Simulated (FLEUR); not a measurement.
# TiAs (P6_3/mmc) in FLEUR: further runs

Runs on TiAs. Level: PBEsol. Tasks: equation of state.

All numbers are computed with FLEUR MaX-R8.1 (later development tree); they aren't measurements. Logs are shortened: lines on timing, memory, paths and dates and some standing lists are left out, and cuts for length are marked.

**1. The crystal as given**

It takes space group P6_3/mmc (No. 194, hexagonal). The conventional cell has a = 3.680 Å, b = 3.680 Å, c = 6.024 Å, α = 90.00°, β = 90.00°, γ = 120.00°. As (site symmetry -6m2) has 6 Ti at 2.60 Å as nearest neighbours. Ti (site symmetry -3m) is surrounded by 6 As at 2.60 Å.

The cell is a database's computed one.

**2. Equation of state, PBEsol, 16.60 Å³/atom (volume scaled by 0.94)**

Input file inp.xml:

```xml
<?xml version="1.0" encoding="UTF-8" standalone="no"?>
<fleurInput fleurInputVersion="0.39">
   <comment>
      TiAs                                                                                                
   </comment>
   <calculationSetup>
      <cutoffs Kmax="4.43" Gmax="13.7" GmaxXC="13.7" numbands="0"/>
      <scfLoop itmax="60" minDistance="0.00001" maxIterBroyd="15" imix="Anderson" alpha="0.05" precondParam="0.0" spinf="2.0" sdNocoIR="T"/>
      <coreElectrons ctail="T" frcor="F" kcrel="0" coretail_lmax="0"/>
      <xcFunctional name="PBEs" relativisticCorrections="F"/>
      <magnetism jspins="1"/>
      <soc l_soc="F" theta="0.0" phi="0.0" spav="F"/>
      <expertModes spex="0" secvar="F"/>
      <geometryOptimization l_f="F" forcealpha="1.0" forcemix="BFGS" epsdisp="0.0005" epsforce="0.0002"/>
      <ldaU l_linMix="F" mixParam="0.05" spinf="1.0"/>
   </calculationSetup>
   <cell>
      <bzIntegration valenceElectrons="66.0" mode="hist" fermiSmearingEnergy="0.00183747">
         <kPointListSelection listName="default-1"/>
         <!-- k-points included here -->
         <xi:include xmlns:xi="http://www.w3.org/2001/XInclude" href="kpts.xml"> </xi:include>
      </bzIntegration>
      <!-- symmetry operations included here -->
      <xi:include xmlns:xi="http://www.w3.org/2001/XInclude" href="sym.xml"> </xi:include>
      <bulkLattice scale="0.9795861087">
         <bravaisMatrix>
            <row-1>    6.9545464663337597     0.0000000000000000     0.0000000000000000</row-1>
            <row-2>   -3.4772732331668799     6.0228139116534063     0.0000000000000000</row-2>
            <row-3>    0.0000000000000000     0.0000000000000000    11.3830809713799539</row-3>
         </bravaisMatrix>
      </bulkLattice>
   </cell>
   <atomSpecies>
[... 16 lines left out ...]
      </species>
      <species name="Titanium (Ti)" element="Ti" atomicNumber="22">
         <mtSphere radius="2.21" gridPoints="753" logIncrement="0.016"/>
         <atomicCutoffs lmax="9" lnonsphr="9"/>
         <electronConfig flipSpins="F">
            <coreConfig>(1s1/2) (2s1/2) (2p1/2) (2p3/2)</coreConfig>
            <valenceConfig>(3s1/2) (3p1/2) (3p3/2) (4s1/2) (3d3/2) (3d5/2)</valenceConfig>
            <stateOccupation state="(3d3/2)" spinUp="0.400000" spinDown="0.400000"/>
            <stateOccupation state="(3d5/2)" spinUp="0.600000" spinDown="0.600000"/>
         </electronConfig>
         <energyParameters s="4" p="4" d="3" f="4"/>
         <lo type="SCLO" l="0" n="3" eDeriv="0"/>
         <lo type="SCLO" l="1" n="3" eDeriv="0"/>
         <lo type="SCLO" l="1" n="3" eDeriv="1"/>
         <lo type="SCLO" l="2" n="3" eDeriv="2"/>
         <lo type="SCLO" l="3" n="4" eDeriv="2"/>
      </species>
   </atomSpecies>
   <atomGroups>
      <atomGroup species="Arsenic (As)">
         <relPos label="                   1">1.000/3.000 -1.000/3.000 1.000/4.000</relPos>
         <relPos label="                   2">-1.000/3.000 1.000/3.000 -1.000/4.000</relPos>
         <force calculate="T" relaxXYZ="TTT"/>
      </atomGroup>
      <atomGroup species="Titanium (Ti)">
         <relPos label="                   3">.0000000000 .0000000000 .0000000000</relPos>
         <relPos label="                   4">.0000000000 .0000000000 1.000/2.000</relPos>
         <force calculate="T" relaxXYZ="TTT"/>
      </atomGroup>
   </atomGroups>
   <output dos="F" band="F" slice="F">
      <checks vchk="F" cdinf="F"/>
      <bandDOS minEnergy="-.5*Htr" maxEnergy="0.5*Htr" sigma="0.015" storeEVData="T"/>
      <vacuumDOS vacdos="F" integ="F" star="F" nstars="0" locx1="0.0" locy1="0.0" locx2="0.0" locy2="0.0" nstm="0" tworkf="0.0"/>
      <unfoldingBand unfoldBand="F" supercellX="1" supercellY="1" supercellZ="1"/>
      <plotting iplot="0" polar="F">
         <plot TwoD="T" vec1="  1.0  0.0  0.0" vec2="  0.0  1.0  0.0" vec3="  0.0  0.0  1.0" zero="  0.0  0.0  0.0" file="plot"/>
      </plotting>
      <chargeDensitySlicing numkpt="0" minEigenval="0.0" maxEigenval="0.0" nnne="0" pallst="F"/>
      <specialOutput eonly="F"/>
      <moessbauerParams electricFieldGradient="T" isomerShift="T" coreHyperfine="T" valenceHyperfine="T"/>
      <magneticCircularDichroism mcd="F" energyLo="-10.0" energyUp="0.0"/>
   </output>
  <!-- We include the file relax.xml here to enable relaxations (see documentation) -->
  <xi:include xmlns:xi="http://www.w3.org/2001/XInclude" href="relax.xml"> <xi:fallback/> </xi:include>
</fleurInput>
```

Potentials or basis: all-electron, FLAPW.

Command:

```bash
> inpgen -f crystal.txt -profile fastHighL
> # inp.xml edited to the form shown
> mpirun -n 4 fleur_MPI -pe_per_kpt 1
```

Log:

```text
Welcome to FLEUR        (www.flapw.de)
      MaX-Release 8.1          (www.max-centre.eu)

 ========== k-point set info ==========
 Selected k-point list: default-1
 k-point list type: mesh
 8 x 8 x 5
 Number of k points: 30

 ------------Calculation Setup---------------------------
 Number of MPI-tasks      :            4
 Number of PE/node        :            4
 Number of OMP-threads    :            1
 Using exactly            1  PE per kpt
 Using exactly            1  PE per kpt
 k-points in parallel     :            4
 pe's per k-point         :            1
 No of k-point loops      :            7
 Info/Warning             : your k-point parallelism is not fully load-balanced
 Using exactly            1  PE per kpt
 Using exactly            1  PE per kpt
 Eigenvalue solver        :       lapack
 Number of basis functions:          843
 Approximate size of matrices (H+S) per k-point:         0.011 GB
 --------------------------------------------------------
 Iteration:     1   Distance:       7.66884343 me/bohr^3
 Iteration:     2   Distance:       6.91041834 me/bohr^3
 Iteration:     3   Distance:       3.64673856 me/bohr^3
 Iteration:     4   Distance:       2.60510171 me/bohr^3
 Iteration:     5   Distance:       1.55383752 me/bohr^3
 Iteration:     6   Distance:       0.86159044 me/bohr^3
 Iteration:     7   Distance:       0.30759933 me/bohr^3
 Iteration:     8   Distance:       0.07074960 me/bohr^3
 Iteration:     9   Distance:       0.04923075 me/bohr^3
 Iteration:    10   Distance:       0.00481917 me/bohr^3
 Iteration:    11   Distance:       0.00208260 me/bohr^3
 Iteration:    12   Distance:       0.00148074 me/bohr^3
 Iteration:    13   Distance:       0.00011456 me/bohr^3
 Iteration:    14   Distance:       0.00012203 me/bohr^3
 Iteration:    15   Distance:       0.00005952 me/bohr^3
 Iteration:    16   Distance:       0.00004806 me/bohr^3
 Iteration:    17   Distance:       0.00001675 me/bohr^3
 Iteration:    18   Distance:       0.00000612 me/bohr^3

 ********************************************************************
 Run finished successfully
 Stop message:
   all done
 ********************************************************************
```

Run time: 70 s. Hardware: 4 MPI ranks of Arm Neoverse N1, shared host.

Results:

```yaml
Free_energy: -169387.6725 eV
Band_gap_on_the_k_mesh: none (metal or under the smearing width)
Valence_electrons_inside_the_program's_atomic_spheres: As 19.16; Ti 10.03 (radii As 2.21, Ti 2.21 bohr)
```

**3. Equation of state, PBEsol, 16.96 Å³/atom (volume scaled by 0.96)**

Changes to inp.xml since step 2:

```diff
@@ -24,3 +24,3 @@
       <xi:include xmlns:xi="http://www.w3.org/2001/XInclude" href="sym.xml"> </xi:include>
-      <bulkLattice scale="0.9795861087">
+      <bulkLattice scale="0.9864848297">
          <bravaisMatrix>
```

Potentials or basis: all-electron, FLAPW.

Command:

```bash
> inpgen -f crystal.txt -profile fastHighL
> # inp.xml edited to the form shown
> mpirun -n 4 fleur_MPI -pe_per_kpt 1
```

Wall time 72 s (4 MPI ranks of Arm Neoverse N1, shared host).

Results (log left out):

| Item | Value |
| --- | --- |
| Free energy | -169387.6993 eV |
| Band gap on the k mesh | none (metal or under the smearing width) |
| Valence electrons inside the program's atomic spheres | As 19.14; Ti 10.01 (radii As 2.21, Ti 2.21 bohr) |

**4. Equation of state, PBEsol, 17.31 Å³/atom (volume scaled by 0.98)**

Changes to inp.xml since step 3:

```diff
@@ -24,3 +24,3 @@
       <xi:include xmlns:xi="http://www.w3.org/2001/XInclude" href="sym.xml"> </xi:include>
-      <bulkLattice scale="0.9864848297">
+      <bulkLattice scale="0.9932883884">
          <bravaisMatrix>
```

Command:

```bash
> inpgen -f crystal.txt -profile fastHighL
> # inp.xml edited to the form shown
> mpirun -n 4 fleur_MPI -pe_per_kpt 1
```

It took 74 s on 4 MPI ranks of Arm Neoverse N1, shared host.

Results (log left out):

* Free energy: -169387.7012 eV
* Band gap on the k mesh: none (metal or under the smearing width)
* Valence electrons inside the program's atomic spheres: As 19.12; Ti 9.98 (radii As 2.21, Ti 2.21 bohr)

**5. Equation of state, PBEsol, 17.66 Å³/atom**

Changes to inp.xml since step 4:

```diff
@@ -24,3 +24,3 @@
       <xi:include xmlns:xi="http://www.w3.org/2001/XInclude" href="sym.xml"> </xi:include>
-      <bulkLattice scale="0.9932883884">
+      <bulkLattice scale="1.0000000000">
          <bravaisMatrix>
```

Command:

```bash
> inpgen -f crystal.txt -profile fastHighL
> # inp.xml edited to the form shown
> mpirun -n 4 fleur_MPI -pe_per_kpt 1
```

It took 76 s on 4 MPI ranks of Arm Neoverse N1, shared host.

It converged, with:

| Quantity | Value |
| --- | --- |
| Free energy | -169387.6804 eV |
| Band gap on the k mesh | none (metal or under the smearing width) |
| Valence electrons inside the program's atomic spheres | As 19.10; Ti 9.96 (radii As 2.21, Ti 2.21 bohr) |

**6. Equation of state, PBEsol, 18.02 Å³/atom (volume scaled by 1.02)**

Changes to inp.xml since step 5:

```diff
@@ -24,3 +24,3 @@
       <xi:include xmlns:xi="http://www.w3.org/2001/XInclude" href="sym.xml"> </xi:include>
-      <bulkLattice scale="1.0000000000">
+      <bulkLattice scale="1.0066227096">
          <bravaisMatrix>
```

Potentials or basis: all-electron, FLAPW.

Command:

```bash
> inpgen -f crystal.txt -profile fastHighL
> # inp.xml edited to the form shown
> mpirun -n 4 fleur_MPI -pe_per_kpt 1
```

Wall time 79 s (4 MPI ranks of Arm Neoverse N1, shared host).

It converged, with:

| Property | Result |
| --- | --- |
| Free energy | -169387.6395 eV |
| Band gap on the k mesh | none (metal or under the smearing width) |
| Valence electrons inside the program's atomic spheres | As 19.08; Ti 9.94 (radii As 2.21, Ti 2.21 bohr) |

**7. Equation of state, PBEsol, 18.37 Å³/atom (volume scaled by 1.04)**

Changes to inp.xml since step 6:

```diff
@@ -24,3 +24,3 @@
       <xi:include xmlns:xi="http://www.w3.org/2001/XInclude" href="sym.xml"> </xi:include>
-      <bulkLattice scale="1.0066227096">
+      <bulkLattice scale="1.0131594038">
          <bravaisMatrix>
```

Command:

```bash
> inpgen -f crystal.txt -profile fastHighL
> # inp.xml edited to the form shown
> mpirun -n 4 fleur_MPI -pe_per_kpt 1
```

It took 81 s on 4 MPI ranks of Arm Neoverse N1, shared host.

It converged, with:

| Quantity | Value |
| --- | --- |
| Free energy | -169387.5805 eV |
| Band gap on the k mesh | none (metal or under the smearing width) |
| Valence electrons inside the program's atomic spheres | As 19.06; Ti 9.92 (radii As 2.21, Ti 2.21 bohr) |

**8. Equation of state, PBEsol, 18.72 Å³/atom (volume scaled by 1.06)**

Changes to inp.xml since step 7:

```diff
@@ -24,3 +24,3 @@
       <xi:include xmlns:xi="http://www.w3.org/2001/XInclude" href="sym.xml"> </xi:include>
-      <bulkLattice scale="1.0131594038">
+      <bulkLattice scale="1.0196128224">
          <bravaisMatrix>
```

Command:

```bash
> inpgen -f crystal.txt -profile fastHighL
> # inp.xml edited to the form shown
> mpirun -n 4 fleur_MPI -pe_per_kpt 1
```

Run time: 84 s. Hardware: 4 MPI ranks of Arm Neoverse N1, shared host.

It converged, with:

| Property | Result |
| --- | --- |
| Free energy | -169387.5053 eV |
| Band gap on the k mesh | none (metal or under the smearing width) |
| Valence electrons inside the program's atomic spheres | As 19.05; Ti 9.91 (radii As 2.21, Ti 2.21 bohr) |

**9. Equation of state, PBEsol**

Potentials or basis: all-electron, FLAPW.

This step only gathers the single runs of the series.

Results:

| Property | Result |
| --- | --- |
| Equilibrium volume | 17.16 Å³/atom |
| Bulk modulus at fixed shape and positions | 130 GPa |
| Pressure derivative of the bulk modulus | 4.3 |

Energy against volume, from the lowest point:
```
volume (Å³/atom)  energy (meV/atom)
          16.603               7.18
          16.957               0.46
          17.310               0.00
          17.663               5.20
          18.017              15.41
          18.370              30.16
          18.723              48.97
```

Caveat: the cell was scaled at fixed shape and fractional positions, which overstates the stiffness of a crystal with free parameters, most of all of layers and chains.
